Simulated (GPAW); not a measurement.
The system is NbB2.

```
Nb B
1.0
     3.08600    0.00000    0.00000
    -1.54300    2.67255    0.00000
     0.00000    0.00000    3.30600
Nb B
1 2
Direct
  0.00000 0.00000 0.00000
  0.66667 0.33333 0.50000
  0.33333 0.66667 0.50000
```

Base run:

| Item | Value |
| --- | --- |
| Program | GPAW 26.7.0 |
| Functional | LDA |
| Potentials or basis | the program's PAW data sets (release 1.2.1) made for this functional |
| Cutoff | 800 eV |
| Basis | pw |
| k mesh | 10 × 10 × 8 |
| Occupations | fermi-dirac, width 0.05 eV |
| Spin | no spin polarisation |

Its results: pressure -6.7 GPa.

Problem. The run is repeated on the same cell with these changes: potentials or basis from the program's PAW data sets (release 1.2.1) made for this functional to the program's PAW data sets (release 1.2.1) made for this functional, other valence; valence electrons from 19 to 11. What comes out?

Solution. Pressure -1.2 GPa.

Not every run made on this cell is shown here.

Of two timed runs behind this (LDA band structure; inputs of 3 atoms), the shorter needed 75 s of wall time and the longer 85 s, on one thread of Arm Neoverse V1. The hosts were shared with other jobs, which can slow a run.
